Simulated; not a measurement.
# In: the effect of functional

In:

```xyz
2
Lattice="3.3576 0.0000 0.0000 -1.6788 2.9077 0.0000 0.0000 0.0000 5.5456" Properties=species:S:1:pos:R:3 pbc="T T T"
In    1.6788    0.9692    4.1592
In    0.0000    1.9385    1.3864
```

This isn't the form of In at room conditions, which is tetragonal.

The cell isn't the ideal one: volume scaled by 1.02.

Alike in all runs:

- Program: an electronic-structure code
- Task: single point
- Potentials or basis: all-electron LAPW, scalar-relativistic
- Cutoff: 165 eV (chosen from the basis error)
- Basis error allowed: 0.001 eV/atom
- k mesh: 9 × 9 × 5
- Occupations: fermi-dirac, width 0.05 eV
- Spin: no spin polarisation

```csv
functional,pressure (GPa)
LDA,-3.4
PBEsol,?
r2SCAN,-1.0
```

Problem. What does the run with functional PBEsol give?

Solution. Pressure -2.0 GPa.

Timing: 3 timed runs behind this (inputs of 2 atoms) needed 7.3 to 16 s of wall time each, on one thread of Intel Xeon at 2.7 GHz. The hosts were shared, so the times are rough. The program was a development build.
